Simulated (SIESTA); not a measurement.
Fe2O3 (Hematite):

```
CELL_PARAMETERS angstrom
2.51900 1.45435 4.59067
-2.51900 1.45435 4.59067
0.00000 -2.90869 4.59067
ATOMIC_POSITIONS crystal
Fe 0.35530 0.35530 0.35530
Fe 0.14470 0.14470 0.14470
Fe 0.64470 0.64470 0.64470
Fe 0.85530 0.85530 0.85530
O 0.55590 0.25000 0.94410
O 0.25000 0.94410 0.55590
O 0.94410 0.55590 0.25000
O 0.44410 0.75000 0.05590
O 0.75000 0.05590 0.44410
O 0.05590 0.44410 0.75000
```

Base run:

```yaml
Program: SIESTA 5.4.2
Functional: PW86PBE
Potentials_or_basis: PseudoDojo 0.4 standard (PBE files)
Basis: DZP (energy shift 0.002 Ry)
Grid_cutoff: 800 Ry
Energy_shift: 0.002 Ry
k_mesh: 5 × 5 × 5
Occupations: fermi-dirac, width 0.05 eV
Spin: collinear spin, ferromagnetic start
Starting_moments: "[3.0, 3.0, 3.0, 3.0, 0.0, 0.0, 0.0, 0.0, 0.0, 0.0] μB"
```

Its results: band gap on the k mesh none (metal or under the smearing width); pressure 9.2 GPa; net moment 16.17 μB per cell; site moments Fe +3.64; O +0.27 μB; largest force 0.495 eV/Å.

Q: After a change of settings the same cell gave: band gap on the k mesh none (metal or under the smearing width); pressure 4.3 GPa; net moment 13.98 μB per cell; site moments Fe +3.23; O +0.18 μB; largest force 0.774 eV/Å. Which change was it?
A. functional from PW86PBE to PBE; potentials or basis from PseudoDojo 0.4 standard (PBE files) to PseudoDojo 0.5 stringent (PBE files)
B. functional from PW86PBE to PBE; basis from DZP (energy shift 0.002 Ry) to TZP (energy shift 0.002 Ry)
C. functional from PW86PBE to PBEGcGxHEG
D. functional from PW86PBE to BLYP

A: D.

Caveats: semicore shells carry a single zeta, which can move pressures by several GPa and volumes by a few percent; the potentials were made for another functional, which shifts forces and pressure; the basis of atomic orbitals isn't converged, which shifts pressures, moduli and gaps; semilocal functionals often make such compounds metallic where correlation or magnetic order opens a gap, which also shifts bond lengths; only a ferromagnetic start was run, and an antiferromagnetic order may lie lower in energy.

Not every run made on this cell is shown here.

Cost: 11 timed runs behind this (inputs of 10 atoms) needed 4.7 to 13 min of wall time each (median 7 min), on one thread of various Arm Neoverse and Intel Xeon processors. Of these: PBEGcGxHEG band structure, 5.9 min; BLYP band structure, 5.9 min; PW86PBE band structure, 7.3 min; PBE band structure (4 runs), 4.7 to 13 min each. Launch command of the longest: `siesta < Fe2O3.fdf > Fe2O3.out 2>&1`. Each time covers all that its run computed. The hosts were shared, so the times are rough.
